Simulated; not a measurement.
# GaP: the cost of one run

The runs shown are made with an electronic-structure code. Linear response, PAW datasets, plane waves. The values are computed, spin-unpolarised, and not measurements.

### Step 1. The structure to begin with

The cell was relaxed beforehand with PBEsol.

Space group P6_3mc (No. 186), hexagonal; conventional cell a = 3.833 Å, c = 6.318 Å, 20.10 Å³ an atom. Ga has 4 P at 2.35–2.36 Å; P has 4 Ga at 2.35–2.36 Å.

Structure file:

```xyz
4
Lattice="3.8331 0.0000 0.0000 -1.9165 3.3196 0.0000 0.0000 0.0000 6.3179" Properties=species:S:1:pos:R:3 pbc="T T T"
Ga    1.9165    1.1065    3.1592
Ga    0.0000    2.2130    0.0003
P     1.9165    1.1065    5.5215
P     0.0000    2.2130    2.3626
```

### Step 2. Phonons at Γ with PBEsol

input.yaml

```yaml
crystal:
  lattice:
    - [3.8330978145, 0.0, 0.0]
    - [-1.9165489073, 3.3195600826, 0.0]
    - [0.0, 0.0, 6.317876829]
  atoms:
    - { symbol: Ga, position: [0.6666666667, 0.3333333333, 0.5000445026] }
    - { symbol: Ga, position: [0.3333333333, 0.6666666667, 4.45026e-05] }
    - { symbol: P, position: [0.6666666667, 0.3333333333, 0.8739554974] }
    - { symbol: P, position: [0.3333333333, 0.6666666667, 0.3739554974] }
kpoints:
  mp_grid: { grid: [6, 6, 4] }
hamiltonian:
  xc: pbesol
scf:
  occupations: { method: fixed }
phonons:
  method: dfpt
  dielectric: true
  qpoints: [[0, 0, 0]]
  rigid_motions: translations
```

Run with:

```bash
$ dft run input.yaml --threads 2 --pin off --max-ram 2211MiB --backend cpu --events-out ev --progress --plain --runs-dir out
```

What time and memory should one allow on 2 threads of Arm Neoverse V2, shared host?

About 2.1 min, with a peak of 1.5 GiB.
